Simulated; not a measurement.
## TlF: sound and stiffness along [100], [110] and [111]

The calculation used DFT LDA, scalar-relativistic, plane waves, PAW. Settings: 420 eV plane-wave cutoff, Γ-centred 8×8×8 mesh, fixed occupations. No spin polarisation.

The cell, relaxed at this level:
```
Tl F
1.0
     0.00000    2.70409    2.70409
     2.70409    0.00000    2.70409
     2.70409    2.70409    0.00000
Tl F
1 1
Cartesian
  0.0000 0.0000 0.0000
  2.7041 2.7041 2.7041
```

Spin–orbit coupling is left out, which can shift energies with elements as heavy as these.

With ions relaxed, on the cubic axes: C11 = 87.2, C12 = 29.4, C44 = 4.1 GPa. The density is 9.380 g/cm³.

Question: Is the crystal stable against strain, and how anisotropic is it?

Answer: Born's conditions hold: C11 + 2C12 = 145.9, C11 − C12 = 57.8 and C44 = 4.1 GPa are all positive. B = (C11 + 2C12)/3 = 48.6 GPa. The two shear moduli are C44 and C′ = (C11 − C12)/2 = 28.9 GPa, so Zener's ratio is A = C44/C′ = 0.14: the shear C44 is the soft one, as in NaCl, KCl, the halide perovskites and the bcc metals V, Nb, Cr and Mo. The Cauchy pressure C12 − C44 is 25.3 GPa; it would vanish for pair forces between atoms on inversion centres at zero pressure, and a positive value is usual with metallic or many-body binding.

Question: Give the sound speeds along the three symmetry directions.

Answer: The Christoffel equation gives ρv² for each branch:
| direction | branch | ρv² | GPa | v (m/s) |
| --- | --- | --- | --- | --- |
| [100] | L | C11 | 87.2 | 3048 |
| [100] | T (×2) | C44 | 4.1 | 661 |
| [110] | L | (C11 + C12 + 2C44)/2 | 62.4 | 2579 |
| [110] | T, u ∥ [001] | C44 | 4.1 | 661 |
| [110] | T, u ∥ [1-10] | (C11 − C12)/2 | 28.9 | 1755 |
| [111] | L | (C11 + 2C12 + 4C44)/3 | 54.1 | 2402 |
| [111] | T (×2) | (C11 − C12 + C44)/3 | 20.6 | 1483 |

Question: How does Young's modulus depend on direction?

Answer: Inverting gives S11 = 13.821, S12 = -3.483, S44 = 243.902 TPa⁻¹. Along a unit vector (l, m, n), 1/E = S11 − 2(S11 − S12 − S44/2)(l²m² + m²n² + n²l²), where the last bracket is 0, 1/4 and 1/3 for [100], [110] and [111]: E = 72, 15 and 12 GPa. With A < 1 the cube edge is stiffest. For a film on (001), the biaxial modulus is C11 + C12 − 2C12²/C11 = 97 GPa and the normal strain is −2C12/C11 = -0.67 times the in-plane one.

Wall time of the runs: LDA elastic-constant run (2 atoms), 6.9 s; LDA phonon run, 20 s. They ran on one thread (processor not recorded). The times give a sense of scale, and aren't a controlled comparison. The program was a development build.
